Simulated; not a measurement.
## Structure optimisation: chromium, bcc

All numbers below come from DFT, LDA (PW92), plane waves (420 eV) with PAW, scalar-relativistic. The PAW files were generated under PBE, with cores re-solved for the functional.

k-point mesh 15×15×15, Fermi-Dirac smearing 0.05 eV, starting moments 1.50 μB. Cell and atoms relax.

Starting structure:

```
CELL_PARAMETERS angstrom
-1.44195 1.44195 1.44195
1.44195 -1.44195 1.44195
1.44195 1.44195 -1.44195
ATOMIC_POSITIONS crystal
Cr 0.00000 0.00000 0.00000
```

Question: What cell does the relaxation end in?

Answer: Im-3m with a = 2.788 Å; 10.83 Å³ per atom against 11.99 at the start (-9.7 %).

Question: How much energy does the relaxation gain?

Answer: 97.2 meV per atom.

Path of the relaxation (the plane waves are chosen anew near the end, which can shift the energy a little):

```csv
step,E − E(final) (meV/atom),V (Å³/atom),P (GPa),max force (eV/Å)
0,97.23,11.993,-24.54,0.000
1,0.59,10.948,-3.00,0.000
2,-0.56,10.817,0.56,0.000
3,-0.58,10.837,-0.01,0.000
4,0.00,10.837,-0.13,0.000
5,0.00,10.832,0.00,0.000
6,0.00,10.832,0.00,0.000
```

Question: Which magnetic state does it end in?

Answer: non-magnetic.

Run time: the run behind this took 30 s of wall time on one thread (processor not recorded). The program was a development build.
